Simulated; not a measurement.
# ZrGeTe: the cost of one run

Computed with an electronic-structure code (reference: DFT PBE, plane waves, PAW, scalar-relativistic, no spin polarisation, unless a step's input says otherwise).

## 1. Starting point

The structure is tetragonal, space group P4/nmm (No. 129). The conventional cell has a = 3.842 Å, b = 3.842 Å, c = 8.628 Å, α = 90.00°, β = 90.00°, γ = 90.00°. Zr (site symmetry 4mm) is surrounded by 4 Ge at 2.85 Å and 5 Te at 2.95 to 3.27 Å. Te (site symmetry 4mm) is surrounded by 5 Zr at 2.95 to 3.27 Å. Ge (site symmetry -4m2) has 4 Ge at 2.72 Å and 4 Zr at 2.85 Å as nearest neighbours.

As a file:

```cif
data_structure
_symmetry_space_group_name_H-M 'P 1'
_symmetry_Int_Tables_number 1
_cell_length_a 3.8424
_cell_length_b 3.8424
_cell_length_c 8.6277
_cell_angle_alpha 90.000
_cell_angle_beta 90.000
_cell_angle_gamma 90.000
_cell_volume 127.38
loop_
_atom_site_label
_atom_site_type_symbol
_atom_site_fract_x
_atom_site_fract_y
_atom_site_fract_z
_atom_site_occupancy
Zr1 Zr 0.00000 0.50000 0.24400 1
Zr2 Zr 0.50000 0.00000 0.75600 1
Te1 Te 0.00000 0.50000 0.62300 1
Te2 Te 0.50000 0.00000 0.37700 1
Ge1 Ge 0.00000 0.00000 0.00000 1
Ge2 Ge 0.50000 0.50000 0.00000 1
```

## 2. Reference

The input, input.yaml:

```yaml
crystal:
  lattice:
    - [3.842354, 0.0, 0.0]
    - [0.0, 3.842354, 0.0]
    - [0.0, 0.0, 8.627739]
  atoms:
    - { symbol: Zr, position: [0.0, 0.5, 0.244] }
    - { symbol: Zr, position: [0.5, 0.0, 0.756] }
    - { symbol: Te, position: [0.0, 0.5, 0.623] }
    - { symbol: Te, position: [0.5, 0.0, 0.377] }
    - { symbol: Ge, position: [0.0, 0.0, 0.0] }
    - { symbol: Ge, position: [0.5, 0.5, 0.0] }
  symmetry: { tolerance: 0.0003 }
kpoints:
  mp_grid: { grid: [5, 5, 2], shift: [0, 0, 0] }
magnetization:
  spin_polarized: false
scf:
  occupations: { method: fermi_dirac }
hamiltonian:
  pseudopotentials: { kind: paw }
  xc: pbe
basis:
  ecutwfc: 420
output:
  forces: true
  stress: true
  eigenvalues: true
```

Launch:

```console
$ dft run input.yaml --threads 1 --pin off --max-ram 2560MiB --backend cpu --events-out ev --progress --plain --runs-dir out
```

**Question.** How long does this run take on 1 thread of Arm Neoverse N1, shared host, and how much memory does it need?

About 9.4 s, with a peak of 0.42 GiB.
